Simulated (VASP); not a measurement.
# FeNi (Tetrataenite) (P4/mmm) in VASP: notebook, part 2 of 2

VASP 6.6.1. The steps go on from the part before.

### 4 Phonons, PBEsol, collinear spin, ferromagnetic start

POSCAR

```
FeNi
1.0
    2.5330000000      0.0000000000      0.0000000000
    0.0000000000      2.5330000000      0.0000000000
    0.0000000000      0.0000000000      3.5820000000
Ni Fe
1 1
Direct
    0.5000000000      0.5000000000      0.5000000000
    0.0000000000      0.0000000000      0.0000000000
```

INCAR.step1

```
SYSTEM = FeNi
PREC = Accurate
ENCUT = 600
EDIFF = 1E-8
ISMEAR = -1
SIGMA = 0.05
LREAL = .False.
LASPH = .True.
NELM = 100
ALGO = Normal
ISIF = 3
LWAVE = .False.
LCHARG = .False.
ISPIN = 2
MAGMOM = 1 3
LORBIT = 11
LMAXMIX = 4
GGA = PS
IBRION = 2
NSW = 40
EDIFFG = -0.002
```

INCAR.step2

```
SYSTEM = FeNi
PREC = Accurate
ENCUT = 600
EDIFF = 1E-8
ISMEAR = -1
SIGMA = 0.05
LREAL = .False.
LASPH = .True.
NELM = 100
ALGO = Normal
ISIF = 2
LWAVE = .False.
LCHARG = .False.
ISPIN = 2
MAGMOM = 1 3
LORBIT = 11
LMAXMIX = 4
GGA = PS
IBRION = 8
NSW = 1
```

KPOINTS

```
regular mesh
0
Gamma
  7 7 6
  0 0 0
```

Potentials or basis: VASP PAW PBE potentials, release 64 (Ni, Fe).

Run with:

```sh
> cat potpaw_PBE.64/Ni/POTCAR potpaw_PBE.64/Fe/POTCAR > POTCAR
> cp INCAR.step1 INCAR
> mpirun -np 1 vasp_std > vasp.out
> cp CONTCAR POSCAR
> cp INCAR.step2 INCAR
> mpirun -np 1 vasp_std > vasp.out
```

OUTCAR:

```text
SYSTEM = FeNi
   PREC = Accurate
   ENCUT = 600
   EDIFF = 1E-8
   ISMEAR = -1
   LREAL = .False.
   LASPH = .True.
   NELM = 100
   ISIF = 2
   ISPIN = 2
   LORBIT = 11
   GGA = PS
   IBRION = 8
   NSW = 1

 ion  position               nearest neighbor table
   1  0.500  0.500  0.500-   2 2.48   2 2.48   2 2.48   2 2.48   2 2.48   2 2.48   2 2.48   2 2.48

   2  0.000  0.000  0.000-   1 2.48   1 2.48   1 2.48   1 2.48   1 2.48   1 2.48   1 2.48   1 2.48

  LATTYP: Found a simple tetragonal cell.
 ALAT       =     2.4575737222
 C/A-ratio  =     1.4420932498

  Lattice vectors:

 A1 = (   2.4575737222,   0.0000000000,   0.0000000000)
 A2 = (   0.0000000000,   2.4575737222,   0.0000000000)
 A3 = (   0.0000000000,   0.0000000000,   3.5440504756)

Analysis of symmetry for initial positions (statically):
=====================================================================
 Subroutine PRICEL returns:
 Original cell was already a primitive cell.

 Routine SETGRP: Setting up the symmetry group for a
 simple tetragonal supercell.
[... 1136 lines left out ...]
  z     0.00000     0.00000     0.00000     0.00000     0.00000     0.00000

 SECOND DERIVATIVES (NOT SYMMETRIZED)
 ------------------------------------
               1X          1Y          1Z          2X          2Y          2Z
  1X    -4.683866    0.000000    0.000000    4.683866    0.000000    0.000000
  1Y     0.000000   -4.683866    0.000000    0.000000    4.683866    0.000000
  1Z    -0.000000    0.000000   -9.199631    0.000000    0.000000    9.199631
  2X     4.698433    0.000000    0.000000   -4.698433    0.000000    0.000000
  2Y     0.000000    4.698433    0.000000    0.000000   -4.698433    0.000000
  2Z    -0.000000    0.000000    9.164506    0.000000   -0.000000   -9.164506

 Eigenvectors and eigenvalues of the dynamical matrix
 ----------------------------------------------------

   1 f  =    8.855270 THz    55.639302 2PiTHz  295.380010 cm-1    36.622437 meV
             X         Y         Z           dx          dy          dz
      1.228787  1.228787  1.772025     0.000000   -0.000000   -0.698960
      0.000000  0.000000  0.000000    -0.000000    0.000000    0.715161
[... 21 lines left out ...]
   6 f/i=    0.008466 THz     0.053196 2PiTHz    0.282411 cm-1     0.035015 meV
             X         Y         Z           dx          dy          dz
      1.228787  1.228787  1.772025     0.000000   -0.000000   -0.715161
      0.000000  0.000000  0.000000    -0.000000    0.000000   -0.698960

--------------------------------------------------------------------------------------------------------

 ELASTIC MODULI CONTR FROM IONIC RELAXATION (kBar)
 Direction    XX          YY          ZZ          XY          YZ          ZX
 --------------------------------------------------------------------------------
 XX           0.0000      0.0000      0.0000      0.0000      0.0000      0.0000
 YY           0.0000      0.0000      0.0000      0.0000      0.0000      0.0000
 ZZ           0.0000      0.0000      0.0000      0.0000      0.0000      0.0000
 XY           0.0000      0.0000      0.0000      0.0000      0.0000      0.0000
 YZ           0.0000      0.0000      0.0000      0.0000      0.0000      0.0000
 ZX           0.0000      0.0000      0.0000      0.0000      0.0000      0.0000
 --------------------------------------------------------------------------------

 total charge

# of ion       s       p       d       tot
------------------------------------------
    1        0.537   0.583   8.334   9.454
    2        0.496   0.547   6.241   7.285
--------------------------------------------------
tot          1.033   1.131  14.575  16.739

 magnetization (x)

# of ion       s       p       d       tot
------------------------------------------
    1       -0.029  -0.062   0.663   0.572
    2       -0.003  -0.022   2.467   2.442
--------------------------------------------------
tot         -0.032  -0.084   3.130   3.014
```

Wall time 8.6 min (1 thread of Intel Xeon Platinum 8259CL at 2.50GHz (Skylake/Cascade Lake), shared host); peak memory 0.28 GiB.

What came out:

```
Relaxed volume                                          : 10.70 Å³/atom
Relaxed cell                                            : a = 2.458 Å, b = 2.458 Å, c = 3.544 Å, α = 90.00°, β = 90.00°, γ = 90.00°
Space group after relaxing (to 0.05 Å)                  : P4/mmm (No. 123)
Net moment                                              : 3.03 μB per cell
Site moments                                            : Ni +0.57; Fe +2.44 μB
Valence electrons inside the program's atomic spheres   : Ni 9.45; Fe 7.29
Highest phonon frequency at Γ, LO-TO splitting left out : 295 cm⁻¹
```

The path:
```tsv
step	energy change (eV)	largest force (eV/Å)	pressure (GPa)	volume (Å³)
1	0.0000	0.0000	-12.53	22.98
2	-0.0062	0.0000	15.58	20.12
3	-0.0650	0.0000	-0.02	21.44
4	-0.0650	0.0000	0.27	21.41
5	-0.0664	0.0000	0.23	21.40
6	-0.0670	0.0000	0.22	21.38
7	-0.0670	0.0000	0.22	21.38
8	-0.0670	0.0000	-0.27	21.43
9	-0.0670	0.0000	0.01	21.40
```

Final structure:
```cif
data_structure
_symmetry_space_group_name_H-M 'P 1'
_symmetry_Int_Tables_number 1
_cell_length_a 2.4576
_cell_length_b 2.4576
_cell_length_c 3.5441
_cell_angle_alpha 90.000
_cell_angle_beta 90.000
_cell_angle_gamma 90.000
_cell_volume 21.40
loop_
_atom_site_label
_atom_site_type_symbol
_atom_site_fract_x
_atom_site_fract_y
_atom_site_fract_z
_atom_site_occupancy
Ni1 Ni 0.50000 0.50000 0.50000 1
Fe1 Fe 0.00000 0.00000 0.00000 1
```

Phonon frequencies in cm⁻¹ (negative: imaginary):
| q point | frequencies |
| --- | --- |
| (0.000, 0.000, 0.000) | 0 0 0 211 211 295 |

Caveat: the PAW data sets were made with another functional, which shifts forces and pressure a little.

### 5 Elastic constants, PBEsol, collinear spin, ferromagnetic start

POSCAR is that of step 4.

INCAR.step1

```
ALGO = Fast ; EDIFF = 1E-8
EDIFFG = -0.002 ; ENCUT = 600
GGA = PS ; IBRION = 2
ISIF = 3 ; ISMEAR = -1
ISPIN = 2 ; LASPH = True
LCHARG = False ; LMAXMIX = 4
LORBIT = 11 ; LREAL = False
LWAVE = False ; MAGMOM = 1 3
NELM = 120 ; NSW = 40
PREC = Accurate ; SIGMA = 0.05
```

INCAR.step2

```
ALGO = Fast ; EDIFF = 1E-8
ENCUT = 600 ; GGA = PS
IBRION = 6 ; ISIF = 3
ISMEAR = -1 ; ISPIN = 2
LASPH = True ; LCHARG = False
LMAXMIX = 4 ; LORBIT = 11
LREAL = False ; LWAVE = False
MAGMOM = 1 3 ; NELM = 120
NFREE = 2 ; NSW = 1
POTIM = 0.015 ; PREC = Accurate
SIGMA = 0.05
```

KPOINTS

```
k-points
0
Gamma
  7 7 6
```

Potentials or basis: VASP PAW PBE potentials, release 64 (Ni, Fe).

Run with:

```sh
> cat potpaw_PBE.64/Ni/POTCAR potpaw_PBE.64/Fe/POTCAR > POTCAR
> cp INCAR.step1 INCAR
> mpirun -np 1 vasp_std > vasp.out
> cp CONTCAR POSCAR
> cp INCAR.step2 INCAR
> mpirun -np 1 vasp_std > vasp.out
```

OUTCAR:

```text
EDIFF = 1E-8
   ENCUT = 600
   GGA = PS
   IBRION = 6
   ISIF = 3
   ISMEAR = -1
   ISPIN = 2
   LASPH = True
   LORBIT = 11
   LREAL = False
   NELM = 120
   NFREE = 2
   NSW = 1
   POTIM = 0.015
   PREC = Accurate

 ion  position               nearest neighbor table
   1  0.500  0.500  0.500-   2 2.48   2 2.48   2 2.48   2 2.48   2 2.48   2 2.48   2 2.48   2 2.48

   2  0.000  0.000  0.000-   1 2.48   1 2.48   1 2.48   1 2.48   1 2.48   1 2.48   1 2.48   1 2.48

  LATTYP: Found a simple tetragonal cell.
 ALAT       =     2.4575537242
 C/A-ratio  =     1.4421217442

  Lattice vectors:

 A1 = (   2.4575537242,   0.0000000000,   0.0000000000)
 A2 = (   0.0000000000,   2.4575537242,   0.0000000000)
 A3 = (   0.0000000000,   0.0000000000,   3.5440916633)

Analysis of symmetry for initial positions (statically):
=====================================================================
 Subroutine PRICEL returns:
 Original cell was already a primitive cell.

 Routine SETGRP: Setting up the symmetry group for a
 simple tetragonal supercell.

 Subroutine GETGRP returns: Found 16 space group operations
 (whereof 16 operations were pure point group operations)
 out of a pool of 16 trial point group operations.

The static configuration has the point symmetry D_4h.

Analysis of symmetry for dynamics (positions and initial velocities):
=====================================================================
 Subroutine PRICEL returns:
 Original cell was already a primitive cell.

 Routine SETGRP: Setting up the symmetry group for a
 simple tetragonal supercell.

 Subroutine GETGRP returns: Found 16 space group operations
 (whereof 16 operations were pure point group operations)
 out of a pool of 16 trial point group operations.

The dynamic configuration has the point symmetry D_4h.

Analysis of structural, dynamic, and magnetic symmetry:
=====================================================================
 Subroutine PRICEL returns:
 Original cell was already a primitive cell.

 Routine SETGRP: Setting up the symmetry group for a
 simple tetragonal supercell.

 Subroutine GETGRP returns: Found 16 space group operations
 (whereof 16 operations were pure point group operations)
 out of a pool of 16 trial point group operations.

The overall configuration has the point symmetry D_4h.

 Subroutine INISYM returns: Found 16 space group operations
 (whereof 16 operations are pure point group operations),
 and found     1 'primitive' translations

----------------------------------------------------------------------------------------

                                     Primitive cell

  volume of cell :      21.4048

  direct lattice vectors                    reciprocal lattice vectors
     2.457553724  0.000000000  0.000000000     0.406908704  0.000000000  0.000000000
     0.000000000  2.457553724  0.000000000     0.000000000  0.406908704  0.000000000
     0.000000000  0.000000000  3.544091663     0.000000000  0.000000000  0.282159745

[... 335 lines left out ...]

 k-point     1 :       0.0000    0.0000    0.0000
  band No.  band energies     occupation
      1      -1.1795      1.00000
      2       2.6751      1.00000
      3       3.4068      1.00000
      4       5.3485      1.00000
      5       5.4321      1.00000
      6       5.4321      1.00000
      7       6.4288      1.00000
      8       6.6876      1.00000
      9       7.4521      0.99996
     10       7.6829      0.99596
     11       7.6829      0.99596
     12      10.1460      0.00000
     13      17.4595      0.00000
     14      23.3156      0.00000
[... 403 lines left out ...]
      4       5.2653      1.00000
      5       5.4556      1.00000
      6       5.6450      1.00000
      7       6.0568      1.00000
      8       6.1316      1.00000
      9       7.1684      1.00000
     10       7.4228      0.99998
     11       7.6556      0.99766
     12       9.5847      0.00000
     13      14.3965      0.00000
     14      16.5370      0.00000
     15      26.7856      0.00000

 [... further k-points ...]

 spin component 2

 k-point     1 :       0.0000    0.0000    0.0000
  band No.  band energies     occupation
      1      -1.0458      1.00000
      2       3.6936      1.00000
      3       4.4360      1.00000
      4       6.5627      1.00000
      5       6.5627      1.00000
      6       6.8141      1.00000
      7       7.5590      0.99966
      8       8.1929      0.00908
      9       9.7172      0.00000
     10       9.7172      0.00000
     11      10.0735      0.00000
     12      10.3106      0.00000
     13      18.4302      0.00000
     14      23.5543      0.00000
[... 444 lines left out ...]
  FREE ENERGIE OF THE ION-ELECTRON SYSTEM (eV)
  ---------------------------------------------------
  free  energy   TOTEN  =       -15.1585031055 eV

  energy  without entropy=      -15.1487921978  energy(sigma->0) =      -15.15364765

 INTERNAL STRAIN TENSORS FROM STRAINED CELLS
 ============================================

 INTERNAL STRAIN TENSOR FOR ION    1 for displacements in x,y,z  (eV/Angst):
          X           Y           Z          XY          YZ          ZX
  --------------------------------------------------------------------------------
  x     0.00000     0.00000     0.00000     0.00000     0.00000    -0.00000
  y     0.00000     0.00000     0.00000     0.00000     0.00000     0.00000
  z     0.00000     0.00000     0.00000     0.00000     0.00000     0.00000

 INTERNAL STRAIN TENSORS FROM DISPLACED ATOMS
 ============================================

 INTERNAL STRAIN TENSOR FOR ION    1 for displacements in x,y,z  (eV/Angst):
          X           Y           Z          XY          YZ          ZX
  --------------------------------------------------------------------------------
  x     0.00000     0.00000     0.00000     0.00000     0.00000     0.00000
  y     0.00000     0.00000     0.00000     0.00000     0.00000     0.00000
  z     0.00000     0.00000     0.00000     0.00000     0.00000     0.00000

 INTERNAL STRAIN TENSOR FOR ION    2 for displacements in x,y,z  (eV/Angst):
          X           Y           Z          XY          YZ          ZX
  --------------------------------------------------------------------------------
  x     0.00000     0.00000     0.00000     0.00000     0.00000     0.00000
  y     0.00000     0.00000     0.00000     0.00000     0.00000     0.00000
  z     0.00000     0.00000     0.00000     0.00000     0.00000     0.00000

 Eigenvectors and eigenvalues of the dynamical matrix
 ----------------------------------------------------

   1 f  =    8.865208 THz    55.701745 2PiTHz  295.711511 cm-1    36.663538 meV
             X         Y         Z           dx          dy          dz
      1.228777  1.228777  1.772046    -0.000000   -0.000000    0.698792
      0.000000  0.000000  0.000000     0.000000    0.000000   -0.715325
[... 21 lines left out ...]
   6 f/i=    0.006396 THz     0.040187 2PiTHz    0.213344 cm-1     0.026451 meV
             X         Y         Z           dx          dy          dz
      1.228777  1.228777  1.772046    -0.000000    0.000000   -0.715325
      0.000000  0.000000  0.000000    -0.000000    0.000000   -0.698792

--------------------------------------------------------------------------------------------------------

 ELASTIC MODULI CONTR FROM IONIC RELAXATION (kBar)
 Direction    XX          YY          ZZ          XY          YZ          ZX
 --------------------------------------------------------------------------------
 XX           0.0000      0.0000      0.0000      0.0000      0.0000      0.0000
 YY           0.0000      0.0000      0.0000      0.0000      0.0000      0.0000
 ZZ           0.0000      0.0000      0.0000      0.0000      0.0000      0.0000
 XY           0.0000      0.0000      0.0000      0.0000      0.0000      0.0000
 YZ           0.0000      0.0000      0.0000      0.0000      0.0000      0.0000
 ZX           0.0000      0.0000      0.0000      0.0000      0.0000      0.0000
 --------------------------------------------------------------------------------

 TOTAL ELASTIC MODULI (kBar)
 Direction    XX          YY          ZZ          XY          YZ          ZX
 --------------------------------------------------------------------------------
 XX        4012.7438    375.3323   1626.9738      0.0000      0.0000      0.0000
 YY         375.3323   4012.7438   1626.9738      0.0000      0.0000      0.0000
 ZZ        1626.9738   1626.9738   3444.2191      0.0000     -0.0000      0.0000
 XY           0.0000      0.0000      0.0000    384.0786      0.0000      0.0000
 YZ           0.0000      0.0000     -0.0000      0.0000   1535.8894      0.0000
 ZX           0.0000      0.0000      0.0000      0.0000      0.0000   1535.8900
 --------------------------------------------------------------------------------

 total charge

# of ion       s       p       d       tot
------------------------------------------
    1        0.537   0.583   8.334   9.454
    2        0.496   0.548   6.241   7.285
--------------------------------------------------
tot          1.034   1.131  14.575  16.739

 magnetization (x)

# of ion       s       p       d       tot
------------------------------------------
    1       -0.029  -0.062   0.663   0.572
    2       -0.003  -0.022   2.467   2.442
--------------------------------------------------
tot         -0.032  -0.084   3.130   3.014
```

Run time: 16 min. Hardware: 1 thread of Intel Xeon Platinum 8259CL at 2.50GHz (Skylake/Cascade Lake), shared host; peak memory 0.25 GiB.

What came out:

```
Relaxed volume                                          : 10.70 Å³/atom
Relaxed cell                                            : a = 2.458 Å, b = 2.458 Å, c = 3.544 Å, α = 90.00°, β = 90.00°, γ = 90.00°
Space group after relaxing (to 0.05 Å)                  : P4/mmm (No. 123)
Net moment                                              : 3.03 μB per cell
Site moments                                            : Ni +0.57; Fe +2.44 μB
Valence electrons inside the program's atomic spheres   : Ni 9.45; Fe 7.29
Voigt bulk modulus                                      : 208 GPa
Highest phonon frequency at Γ, LO-TO splitting left out : 296 cm⁻¹
```

The path:
```tsv
step	energy change (eV)	largest force (eV/Å)	pressure (GPa)	volume (Å³)
1	0.0000	0.0000	-12.53	22.98
2	-0.0063	0.0000	15.58	20.12
3	-0.0650	0.0000	-0.02	21.44
4	-0.0650	0.0000	0.27	21.41
5	-0.0664	0.0000	0.23	21.40
6	-0.0670	0.0000	0.21	21.38
7	-0.0670	0.0000	0.22	21.38
8	-0.0670	0.0000	-0.28	21.44
9	-0.0670	0.0000	0.02	21.40
```

Final structure:
```
Ni Fe
1.0
     2.45755    0.00000    0.00000
     0.00000    2.45755    0.00000
     0.00000    0.00000    3.54409
Ni Fe
1 1
Cartesian
  1.2288 1.2288 1.7720
  0.0000 0.0000 0.0000
```

Phonon frequencies in cm⁻¹ (negative: imaginary):
```tsv
q point	frequencies
(0.000, 0.000, 0.000)	0 0 0 211 211 296
```

Elastic tensor in Voigt notation (GPa, in the Cartesian axes of the cell as first typed):
```
401  38 163   0   0   0
 38 401 163   0   0   0
163 163 344   0   0   0
  0   0   0 154   0   0
  0   0   0   0 154   0
  0   0   0   0   0  38
```

Clamped-ion elastic tensor (GPa):
```
401  38 163   0   0   0
 38 401 163   0   0   0
163 163 344   0   0   0
  0   0   0 154   0   0
  0   0   0   0 154   0
  0   0   0   0   0  38
```

Caveat: the PAW data sets were made with another functional, which shifts forces and pressure a little.

### 6 For comparison

An earlier run on the cell as given: functional PBE; potentials or basis VASP PAW PBE potentials, release 64 (Ni, Fe); cutoff 520 eV; k mesh 10 × 10 × 8; occupations fermi-dirac, width 0.05 eV; collinear spin, ferromagnetic start; starting moments [1.0, 3.0] μB.

* Pressure: -2.6 GPa
* Band gap on the k mesh: none (metal or under the smearing width)
* Net moment: 3.31 μB per cell
* Site moments: Ni +0.64; Fe +2.69 μB
* Valence electrons inside the program's atomic spheres: Ni 9.32; Fe 7.12

### 7 The runs side by side

```csv
task,level,cell,k mesh,cutoff (eV),ions in elastic constants,moment (μB)
phonons,PBE,relaxed,7 × 7 × 6,600,-,3.13
elastic constants,PBE,relaxed,7 × 7 × 6,600,relaxed,3.13
phonons,PBEsol,relaxed,7 × 7 × 6,600,-,3.03
elastic constants,PBEsol,relaxed,7 × 7 × 6,600,relaxed,3.03
single point,PBE,as given,10 × 10 × 8,520,-,3.31
```

Alike in all rows: potentials or basis VASP PAW PBE potentials, release 64 (Ni, Fe); spin collinear, ferromagnetic start; smearing fermi-dirac 0.05 eV.

Caveats: the PAW data sets were made with another functional, which shifts forces and pressure a little (some runs).

Total energies depend on the potentials used, so only differences within one code and one set of settings carry meaning.
